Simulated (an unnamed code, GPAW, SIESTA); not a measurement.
One calculation of TePd, 3 ways

```xyz
4
Lattice="4.1521 0.0000 0.0000 -2.0760 3.5958 0.0000 0.0000 0.0000 5.6719" Properties=species:S:1:pos:R:3 pbc="T T T"
Te    2.0761    1.1986    4.2539
Te    0.0000    2.3972    1.4180
Pd    0.0000    0.0000    2.8359
Pd    0.0000    0.0000    0.0000
```

Alike in all runs: task band structure; functional PBEsol; k mesh 7 × 7 × 5; occupations fermi-dirac, width 0.05 eV; no spin polarisation; no spin-orbit coupling. Pressure is positive in compression and, in plane waves, holds the error of the finite cutoff.

| program and potentials | plane-wave cutoff (eV) | notes | pressure (GPa) |
| --- | --- | --- | --- |
| SIESTA, files PseudoDojo sr-pbesol-0.4.1-standard, DZP (energy shift 0.003 Ry; two zetas on semicore shells) | - | atomic basis; 17 valence electrons an atom on average | 1.73 |
| GPAW, PAW data sets generated for this functional | 600 | 11 valence electrons an atom on average | -1.10 |
| unnamed code, all-electron LAPW, scalar-relativistic | - | - | -0.70 |

The pressure spans -1.10 (GPAW, PAW data sets generated for this functional) to 1.73 GPa (SIESTA, files PseudoDojo sr-pbesol-0.4.1-standard, DZP (energy shift 0.003 Ry; two zetas on semicore shells)), with all-electron results at -0.70. Rows in atomic bases carry the error of their basis and grid, which can be large.

Differences between rows come from potentials, basis sets and numerical settings, since the functional is the same but for its coding. Runs on potential files found faulty are left out.

Wall-clock times with 4 atoms in the input: PBEsol band structure in the unnamed code, 28 s on 2 threads of Arm Neoverse V1. Each time covers all that its run computed. The hosts were shared, so the times are rough. The unnamed code was a development build.
